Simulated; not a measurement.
# InGa₃N₄ under pressure: fit and missing row

InGa₃N₄, P3m1, a = 3.264 Å, c = 10.713 Å. The structure is a Materials Project entry; whether it is the stable form wasn't checked. The program: PBEsol, PAW, 420 eV, Γ-centred 12×12×4 mesh on 8 atoms, Gaussian smearing 0.02 eV; no spin polarisation. Cell and atoms are relaxed at each pressure, and no other structure is tried, so the rows at high pressure may lie past a change of phase.

| V (Å³/atom) | P (GPa) |
| --- | --- |
| 11.014 | 25.01 |
| 11.614 | 12.00 |
| ? | 3.99 |
| 12.283 | 1.02 |
| 12.356 | 0.00 |
| 12.431 | -1.02 |

**Question.** Take V0 = 12.356 Å³/atom, fit the third-order Birch–Murnaghan form to the other rows, and predict the missing volume.

**Answer.** With the Eulerian strain f = ½[(V0/V)^(2/3) − 1] and y = P/[3f(1 + 2f)^(5/2)], the form is the line y = B0 + 1.5 B0 (B0′ − 4) f. Rows (f, y): 0.03983, 172.8; 0.02108, 171.1; 0.00198, 170.0; -0.00201, 170.9. Means f = 0.01522, y = 171.20; Σ(Δf)² = 0.001112, ΣΔfΔy = 0.05985; the slope is their ratio. y = 170.4 + 53.81 f GPa, so B0 = 170.4 GPa and B0′ = 4 + 2 × (53.81)/(3 × 170.4) = 4.21. P = 3.99 GPa is met at f = 0.00750 (y = 170.80), so V = V0 (1 + 2f)^(−3/2) = 12.083 Å³/atom. The run gave 12.082 Å³/atom, so the fit is 0.001 Å³/atom too high, within the rms miss on the fitted rows (0.001 Å³/atom).

Run times: 11 of the runs behind this (inputs of 8 atoms) took 9.8 to 57 s of wall time each (median 19 s), on 2 to 4 threads of Arm Neoverse V1 or Intel Xeon 6975P-C (Granite Rapids). Among them: PBEsol cell relaxation, 57 s on 4 threads. The hosts were shared with other jobs. The program was a development build.
